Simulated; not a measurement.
InSb: a vibration from a frozen displacement

These are results of DFT PBE, scalar-relativistic, plane waves, PAW, not measurements. Settings: plane waves to 420 eV, k-mesh 12×12×12 (Γ-centred), Gaussian smearing 0.15 eV. Spin–orbit coupling is left out, which matters for the heavy elements here. No spin polarisation. Energies are free energies at this smearing, counted from the undisturbed cell; pressure is positive in compression.

The starting cell (as given, not relaxed at this level; it stands at 3.1 GPa):

```
In Sb
1.0
     0.00000    3.23910    3.23910
     3.23910    0.00000    3.23910
     3.23910    3.23910    0.00000
In Sb
1 1
Direct
  0.00000 0.00000 0.00000
  0.75000 0.75000 0.75000
```

Every Sb atom is moved by x along the Cartesian unit vector (0.577, 0.577, 0.577); the cell and all other atoms stay fixed. The cell's volume is 67.97 Å³; the moved atoms weigh 121.760 u together and the others 114.818 u.

| x (Å) | ΔE (meV/cell) | total force on the moved atoms along the move (eV/Å) | pressure (GPa) |
| --- | --- | --- | --- |
| -0.3000 | 231.85 | 1.2800 | 4.1594 |
| -0.2250 | 142.01 | 1.1023 | 3.7782 |
| -0.1500 | 68.61 | 0.8400 | 3.4507 |
| -0.0750 | 18.56 | 0.4761 | 3.2247 |
| 0.0000 | 0.00 | 0.0000 | 3.1416 |
| 0.0750 | 21.68 | -0.6007 | 3.2410 |
| 0.1500 | 93.65 | -1.3439 | 3.5767 |
| 0.2250 | 227.35 | -2.2513 | 4.2136 |
| 0.2625 | 321.47 | -2.7768 | 4.6680 |
| 0.3000 | 436.30 | -3.3571 | 5.2261 |

Q: What frequency belongs to this motion?

A: The force constant is k = −dF/dx = 7.179 eV/Å², from the parabola through x = -0.0750, 0 and 0.0750. In every cell the moved atoms swing against the rest, so the mass is μ = m₁m₂/(m₁ + m₂) = 59.094 u, and ν̃ = 521.5 cm⁻¹ × √(|k|/μ) = 182 cm⁻¹, at this cell's pressure of 3.1 GPa. To first order in x, and within 1 %, the force on every atom lies along the move and, within each of the two groups, in proportion to the atom's mass, so this is itself a mode at the zone centre of this cell.

Q: How far does the harmonic law reach?

A: At x = -0.300 Å, kx²/2 = 323.04 meV against the computed 231.85 meV (-28.2 %): the well softens in this direction at large amplitude.

In a metal these slopes depend on the k mesh and the smearing.

Cost: 10 of the runs behind this (PBE single point; inputs of 2 atoms) took 20 to 59 s of wall time each (median 40 s), on one thread of Intel Xeon at 2.5 GHz (Skylake/Cascade Lake). Launch command: `dft run input.yaml --threads 1 --pin off --max-ram 2560MiB --backend cpu --events-out ev --progress --plain --runs-dir out`. The hosts were shared, so the times are rough. The program was a development build.
